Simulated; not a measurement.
Property card for CaCN₂

Method: DFT PBE+D3(BJ), scalar-relativistic, plane waves, PAW.

Settings: cutoff 420 eV, Γ-centred mesh 9×9×9 on the computed 4-atom cell, Gaussian smearing of 0.02 eV; no spin polarisation.

The structure is relaxed at this level of theory with its symmetry kept. Whether it is the stable form of this composition wasn't checked.

```xyz
4
Lattice="1.8404 1.0625 4.9863 -1.8404 1.0625 4.9863 0.0000 -2.1251 4.9863" Properties=species:S:1:pos:R:3 pbc="T T T"
Ca    0.0000    0.0000    0.0000
C     0.0000    0.0000    7.4795
N     0.0000    0.0000    8.7147
N     0.0000    0.0000    6.2442
```

| Quantity | Value |
| --- | --- |
| Space group | R-3m (No. 166) |
| Volume per atom | 14.63 Å³ |
| Kohn–Sham band gap | 3.68 eV, indirect from T to Γ |
| Löwdin character of the top 1 eV of the valence band | N 2p 95 % |
| Electron masses at the edge by Cartesian direction of the standard setting (m_e; degenerate bands sorted by energy; no spin-orbit coupling) | x: 0.52; y: 0.52; z: 0.95 |
| Hole masses at the edge by Cartesian direction of the standard setting (m_e; degenerate bands sorted by energy; no spin-orbit coupling) | x: 2.5, 0.91; y: 2.6, 0.92; z: 0.53, 0.53 |
| Electronic dielectric constant xx, yy, zz of the standard setting (independent particles) | 2.9, 2.9, 5.8 |

An odd mesh misses points on the zone edge, so a gap read on it can be too wide.

Cost: 4 runs of about 2.4 core-minutes in all, on Arm Neoverse V2 (shared hosts).